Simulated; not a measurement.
**BeSe: convergence with LAPW's plane-wave cutoff**

An exercise on one series of results from a longer session: the logs are not shown, and one member is left open.

Method: DFT, PBE, all-electron LAPW, scalar-relativistic.

2 further runs of the same task are left out: 2 that didn't finish. Runs told in other sessions of the task aren't counted.

**The starting structure**

It takes space group F-43m (No. 216, cubic). Conventional cell: a = 5.070 Å, b = 5.070 Å, c = 5.070 Å, α = 90.00°, β = 90.00°, γ = 90.00°. Around Be (site symmetry -43m) lie 4 Se at 2.20 Å. Se (site symmetry -43m) has 4 Be at 2.20 Å in its first shell of neighbours.

Coordinates:

```
CELL_PARAMETERS angstrom
0.00000 2.53500 2.53500
2.53500 0.00000 2.53500
2.53500 2.53500 0.00000
ATOMIC_POSITIONS crystal
Be 0.00000 0.00000 0.00000
Se 0.75000 0.75000 0.75000
```

The cell comes from a crystallographic database entry that wasn't checked; take it as a given geometry, which may be far from equilibrium.

Atoms are numbered in the order of the input: Be1, Se2.

The first run:

File input.yaml:

```yaml
crystal:
  lattice:
    - [0.0, 2.535, 2.535]
    - [2.535, 0.0, 2.535]
    - [2.535, 2.535, 0.0]
  atoms:
    - { symbol: Be, position: [0.0, 0.0, 0.0] }
    - { symbol: Se, position: [0.75, 0.75, 0.75] }
kpoints:
  mp_grid: { grid: [10, 10, 10] }
scf:
  occupations: { method: fermi_dirac, width: 0.02 }
hamiltonian:
  xc: pbe
  pseudopotentials: { kind: all_electron, lapw: { basis_error: 0.001 } }
output:
  forces: true
  stress: true
  eigenvalues: true
basis:
  ecutwfc: 90
```

Started as:

```sh
$ dft run input.yaml --threads 1 --pin off --max-ram 2048MiB --backend cpu --events-out ev --progress --plain --runs-dir out
```

Among the steps run: With plane-wave cutoff typed as 90 eV; With plane-wave cutoff typed as 150 eV; With plane-wave cutoff typed as 400 eV; With plane-wave cutoff typed as 500 eV.

One of the session's tables, all rows but one given; the rest of the session is left out.

It belongs to the step «The sweep in one table». 

| cutoff (eV) | pressure (GPa) |
| --- | --- |
| 90 | 7.10 |
| 150 | ? |
| 400 | 5.34 |
| 500 | 5.34 |

**Question.** Estimate the row for cutoff (eV) = 150.

Worked estimate for «pressure (GPa)». A straight line through the neighbours (90, 7.10) and (400, 5.34) gives 7.10 + (5.34 − 7.10) × (150 − 90) / (400 − 90) = 6.76; a parabola fitted to 3 rows on both sides gives 6.55.

As computed: pressure (GPa): 5.55. In «pressure (GPa)» the line misses by +1.21 and the parabola by +1.00. Between these rows the values bend or scatter more than so simple an estimate can follow.

Energies are those extrapolated to zero smearing.

Timing: 4 timed runs behind this (inputs of 2 atoms) took 6.1 to 31 s of wall time each, on one thread of Arm Neoverse V1. The hosts were shared with other jobs. The program was a development build.
